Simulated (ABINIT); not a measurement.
**Sn2Pt in ABINIT: the effect of functional**

Crystal: Sn2Pt.

```xyz
3
Lattice="0.0000 3.2125 3.2125 3.2125 0.0000 3.2125 3.2125 3.2125 0.0000" Properties=species:S:1:pos:R:3 pbc="T T T"
Pt    0.0000    0.0000    0.0000
Sn    4.8187    4.8187    4.8187
Sn    1.6062    1.6062    1.6062
```

Alike in all runs:

* Program: ABINIT 10.8.3 (patched build)
* Task: single point
* Potentials or basis: JTH PAW PBE v2.0
* Cutoff: 707 eV
* k mesh: 7 × 7 × 7
* Occupations: fermi-dirac, width 0.05 eV
* Spin: no spin polarisation

```tsv
functional	pressure (GPa)
PBE	6.0
LDA	-1.3
PBEsol	1.3
RPBE	8.3
BLYP	12.6
AM05	0.9
r2SCAN	3.1
SCAN	?
revPBE	7.7
PW91	6.1
WC	1.9
```

**Question.** What does the run with functional SCAN give?

**Answer.** Pressure 0.0 GPa.

Caveats: the PAW data sets were made with another functional, which shifts forces and pressure a little (some runs).

Cost: 11 timed runs behind this (inputs of 3 atoms) took 79 s to 3.8 min of wall time each (median 1.7 min), on one thread of Arm Neoverse V1. The hosts were shared with other jobs.
